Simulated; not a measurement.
**TiSi under strains and displacements**

These are results of DFT PBE, scalar-relativistic, plane waves, PAW, not measurements.

Settings: cutoff 420 eV, Γ-centred mesh 10×14×14 on the computed 2-atom cell, Gaussian smearing of 0.10 eV; no spin polarisation.

Reference cell:

```
CELL_PARAMETERS angstrom
3.79895 0.00000 0.00000
0.00000 1.80670 2.13948
0.00000 -1.80670 2.13948
ATOMIC_POSITIONS crystal
Ti 0.00000 0.04484 0.04484
Si 0.50000 0.55666 0.55666
```

Each variant moves atoms of this cell by the vectors given, if any (Å), and then applies a symmetric strain (tensor components, Cartesian axes). The reference cell isn't relaxed at this level. Energies are per atom at zero smearing, counted from the lowest variant. Pressure is positive in compression.

1. strain (xx yy zz yz xz xy, %) -2.84 -2.82 -2.30 0.61 0.03 1.00; moves: Ti1 (0.025, 0.001, 0.016); Si2 (-0.025, -0.001, -0.016)
2. strain (xx yy zz yz xz xy, %) -3.34 -3.87 -3.52 -0.02 -0.50 0.27; moves: Ti1 (0.081, -0.093, -0.086); Si2 (-0.081, 0.093, 0.086)
3. strain (xx yy zz yz xz xy, %) 0.53 1.44 0.39 2.07 -3.00 -0.15; moves: Ti1 (-0.008, -0.019, 0.056); Si2 (0.008, 0.019, -0.056)
4. strain (xx yy zz yz xz xy, %) -0.01 -0.91 -0.32 -0.46 -0.29 -0.49; moves: Ti1 (0.101, -0.023, 0.108); Si2 (-0.101, 0.023, -0.108)

| result | ΔE (meV/atom) | P (GPa) | largest force (eV/Å) |
| --- | --- | --- | --- |
| A | 92.3 | 5.28 | 1.86 |
| B | 0.0 | -2.54 | 0.23 |
| C | 45.3 | 13.28 | 0.53 |
| D | 244.4 | 24.17 | 2.81 |

(1) Which variant gave which result?

## Answers

(1) A is 4, B is 3, C is 1, D is 2. The pressure falls as the cell grows: from the smallest volume to the largest the variants are 2, 1, 4, 3.

Time and hardware: 4 timed runs behind this (PBE single point; inputs of 2 atoms) took 16 to 22 s of wall time each, on one thread (processor not recorded). Launch command: `dft run input.yaml --threads 1 --pin off --max-ram 1331MiB --backend cpu --events-out ev --progress --plain --runs-dir out`. The program was a development build.
